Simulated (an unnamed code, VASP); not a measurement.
# One calculation of CdSe, two programs

Contents of INCAR:

```
SYSTEM = CdSe
PREC = Accurate
ENCUT = 520
EDIFF = 1E-6
ISMEAR = 0
SIGMA = 0.05
LREAL = .False.
LASPH = .True.
NELM = 100
ALGO = Fast
ISIF = 2
LWAVE = .False.
LCHARG = .False.
GGA = PE
NBANDS = 16
```

KPOINTS

```
Automatic mesh
0
Gamma
  10 10 10
  0 0 0
```

The input POSCAR:

```
CdSe
1.0
   -0.0055878936      3.0489635165      3.0559023294
    3.0419632981      0.0158118967      3.0345025391
    3.0670781166      3.0526785446     -0.0093029217
Cd Se
1 1
Direct
    0.0003664171     -0.0028287403     -0.0052617502
    0.7496335829      0.7528287403      0.7552617502
```

Input for the unnamed code:

```yaml
crystal:
  lattice:
    - [-0.0055878936, 3.0489635165, 3.0559023294]
    - [3.0419632981, 0.0158118967, 3.0345025391]
    - [3.0670781166, 3.0526785446, -0.0093029217]
  atoms:
    - { symbol: Cd, position: [0.0003664171, -0.0028287403, -0.0052617502] }
    - { symbol: Se, position: [0.7496335829, 0.7528287403, 0.7552617502] }
basis:
  ecutwfc: 420
kpoints:
  mp_grid: { grid: [10, 10, 10] }
hamiltonian:
  xc: pbe
scf:
  occupations: { method: gaussian, width: 0.05 }
output:
  forces: true
  stress: true
  eigenvalues: true
```

Change from the starting cell: all atoms moved at random, cell strained at random.

Alike in both runs: task single point; functional PBE; k mesh 10 × 10 × 10; occupations gaussian, width 0.05 eV; no spin polarisation.

```csv
,VASP,unnamed code
version,VASP 6.6.1,unnamed code
potentials or method,"VASP PAW PBE potentials, release 64 (Cd, Se)","scalar-relativistic, plane waves, PAW"
plane-wave cutoff (eV),520,420
valence electrons in the cell,18,36
```

The unnamed code gave:

```
gap on the k mesh at the Fermi level (eV)       : 0.56
least direct gap on the mesh (eV)               : 0.56
pressure (GPa)                                  : 2.4
largest component of the traceless stress (GPa) : 1.02
rms of the force components (eV/Å)              : 0.181
```

**Question.** Which values does VASP return?

**Answer.** gap on the k mesh at the Fermi level (eV): 0.56; least direct gap on the mesh (eV): 0.56; pressure (GPa): 2.7; largest component of the traceless stress (GPa): 1.06; rms of the force components (eV/Å): 0.187.

Atom by atom the forces differ by 0.006 eV/Å (rms over components). The two sets of potentials don't hold the same shells in valence.

How long it took:

|  | unnamed code | VASP |
| --- | --- | --- |
| wall time | 88 s | not given |
| run on | 1 thread | 1 core |
| processor | not recorded | AMD EPYC 9R45 (Zen 5) |
| launch command | `dft run input.yaml --threads 1 --pin off --max-ram 1331MiB --backend cpu --events-out ev --progress --plain --runs-dir out` | `mpirun -np 1 vasp_std > vasp.out` |

Each run was timed once on a shared host, so it is rough. A time includes anything else that the run computed. The unnamed code was a development build. These times show the scale of the cost.
